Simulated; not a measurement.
Settings compared: NbRh

The input file (plane waves):

```yaml
crystal:
  lattice:
    - [4.469992, 0.0, 0.0]
    - [0.0, 2.788046, 0.0]
    - [0.0, 0.0, 4.765348]
  atoms:
    - { symbol: Nb, position: [0.25, 0.0, 0.182] }
    - { symbol: Nb, position: [0.75, 0.0, 0.818] }
    - { symbol: Rh, position: [0.25, 0.5, 0.672] }
    - { symbol: Rh, position: [0.75, 0.5, 0.328] }
  symmetry: { tolerance: 0.0003 }
kpoints:
  mp_grid: { grid: [4, 6, 4], shift: [0, 0, 0] }
magnetization:
  spin_polarized: false
scf:
  occupations: { method: fermi_dirac }
hamiltonian:
  pseudopotentials: { kind: paw }
  xc: pbe
basis:
  ecutwfc: 420
output:
  forces: true
  stress: true
  eigenvalues: true
```

The command:

```bash
dft run input.yaml --threads 1 --pin off --max-ram 2560MiB --backend cpu --events-out ev --progress --plain --runs-dir out
```

Origin of the cell: a database entry, scaled a little.

The smearing width isn't typed, so it takes its default of 0.1 eV.

Output of this run (shortened):

```
SCF iter   1: F=—  HF=-21911.713908 eV  Δρ=1.02e-2  dr2=5.47e-2
SCF iter   2: F=—  HF=-21911.709949 eV  Δρ=4.81e-3  dr2=1.05e-2
SCF iter   3: F=—  HF=-21911.708904 eV  Δρ=9.65e-4  dr2=3.64e-4
SCF iter   4: F=—  HF=-21911.708905 eV  Δρ=1.70e-4  dr2=1.36e-5
SCF iter   5: F=—  HF=-21911.708994 eV  Δρ=5.24e-5  dr2=8.27e-7
SCF iter   6: F=-21911.708994 eV  HF=-21911.708994 eV  Δρ=1.66e-5  dr2=6.79e-8
SCF 1 converged in 6 iterations: F = -21911.708994 eV  dr2 = 6.79e-8
SCF converged after 6 iterations
Free energy (F): -21911.708994 eV
Harris-Foulkes:  -21911.708994 eV  (|F-HF|=2.40e-8)
Internal energy: -21911.554002 eV  (E = F + TS)
E sigma→0 (E₀):  -21911.631498 eV
Entropy (-TS):   -0.154992 eV (-38.748 meV/atom)
Fermi energy:    21.580935 eV
--- Per-component energies (eV) ---
  E_band       = -246.526704
  E_kinetic    = 1948.225193
  E_local      = -4633.804888  (includes V_loc(G=0)·N_el)
  E_nonlocal   = 947.703017
  E_hartree    = 1619.770891
  E_xc         = -800.040246
  E_vxc        = -989.995770  (∫ρ·V_xc dr)
  E_paw        = -13320.942846  (= ΣΔE_a)
  E_vpaw       = -758.208312  (= ΣTr[D̂ρ^β])
  E_aug_tail   = 0.001752  (compensation charges beyond the density's cutoff)
  E_ewald      = -7672.466875
  E_smearing   = -0.154992  (= −TS)
  Σ components = -21911.708994   (vs F -21911.708994, Δ=0.00e0)
--- Forces (eV/Å), atoms counted from 1 ---
  atom   1  Nb     0.000000     0.000000     0.242631
  atom   2  Nb     0.000000    -0.000000    -0.242631
  atom   3  Rh     0.000000     0.000000     0.689519
  atom   4  Rh     0.000000    -0.000000    -0.689519
  max |Σ_I F_I| component: 0.00e0 eV/Å
--- Stress (GPa, compression-positive) ---
       16.573649       0.000000       0.000000
        0.000000      14.562852      -0.000000
        0.000000      -0.000000      21.486131
  P = ⅓ Tr σ = 17.5409 GPa (175.409 kbar)
```

The same input was run again with these changes:

1. `scf.occupations.method` fermi_dirac → tetrahedron
2. `scf.initial_density.chi_scale` default → 0.1
3. `basis.ecutwfc` 420 → "200 eV"; `scf.algorithm` default → direct_min
4. `hamiltonian.dispersion` default → d3bjatm

```
 run        end  SCF iterations  P (GPa)  max force component (eV/Å)  moment (μB)  ΔE(σ→0) (meV/atom)
base  converged               6    17.54                       0.690            –                   0
   1  converged               7    17.52                       0.692            –               -2.72
   2  converged               8    17.54                       0.690            –                0.00
   3  converged               8    25.64                       0.606            –             6669.81
   4  converged               6    11.11                       0.690            –                   –
```

Energies are compared only where functional, datasets, charge and starting cell are the same.

Not properties of the system: run 3 (too coarse or loose: `basis.ecutwfc` = "200 eV").

Caveats of the base run: no moments, though an odd count or open d shells may carry them; the k mesh is coarse if the cell is a metal.

Run 1: forces and stress under tetrahedra may miss the slope of the energy.
Run 3: the cutoff lies below the datasets' advice.

The base run took 3.3 s of wall time on 1 CPU thread(s) of a shared host, from the program's own first density.
